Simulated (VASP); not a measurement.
Runs of VASP 6.6.1 on Li2FeS2. It takes space group P-3m1 (No. 164, trigonal). The conventional cell has a = 3.806 Å, b = 3.806 Å, c = 6.085 Å, α = 90.00°, β = 90.00°, γ = 120.00°. Fe (site symmetry -3m) is surrounded by 6 S at 2.59 Å. S (site symmetry 3m) is surrounded by 4 Li at 2.35 to 2.54 Å and 3 Fe at 2.59 Å. Li (site symmetry 3m) is surrounded by 4 S at 2.35 to 2.54 Å. The cell comes from a database or a generator and needn't be the stable form of this composition.

| level | gap on the mesh (eV) | pressure (GPa) | moment (μB) | relaxed volume (Å³/atom) | largest force (eV/Å) |
| --- | --- | --- | --- | --- | --- |
| revPBE+dDsC | none | -0.1 | 4.00 | (b) | - |
| revPBE | none | 0.0 | 4.00 | (a) | - |
| revPBE+D4 | none | 0.0 | 4.00 | 14.65 | - |
| revPBE+D3 | none | 0.0 | 4.00 | 14.69 | 0.01 |
| revPBE+D3(BJ) | none | 0.0 | 4.00 | 14.09 | 0.01 |
| revPBE+D2 | none | 0.0 | 4.00 | 14.87 | 0.01 |

Alike in all rows: task relaxation of cell and atoms; potentials or basis VASP PAW PBE potentials, release 64 (Fe, S, Li_sv); spin collinear, ferromagnetic start; cell relaxed; k mesh 6 × 6 × 4; cutoff (eV) 600; smearing fermi-dirac 0.05 eV.

Question: Estimate the missing entries.

Answer: (a) 15.71; (b) 14.56.

Caveats: the cutoff is under 1.25 times the usual one of these potentials, so pressure, stress and relaxed cells hold a basis-set (Pulay) error; the PAW data sets were made with another functional, which shifts forces and pressure a little; a cell with one magnetic atom can't hold antiferromagnetic order, which such compounds often take; pairwise dispersion overbinds metals, which lowers pressure and volume (some runs); atom-pairwise D2, TS and ULG terms overbind metals (some runs).

A gap of «none» marks a metal or a gap under the smearing width.

Run times: 6 timed runs behind this (inputs of 5 atoms) needed 8.2 to 20 min of wall time each (median 12 min), on one MPI rank of Intel Xeon Platinum 8488C (Sapphire Rapids). For example: revPBE cell relaxation, 8.2 min; revPBE+D2 cell relaxation, 9.8 min; revPBE+D4 cell relaxation, 12 min; revPBE+D3 cell relaxation, 14 min; revPBE+D3(BJ) cell relaxation, 20 min. Launch command: `mpirun -np 1 vasp_std > vasp.out`. Each time covers all that its run computed. The hosts were shared, so the times are rough.
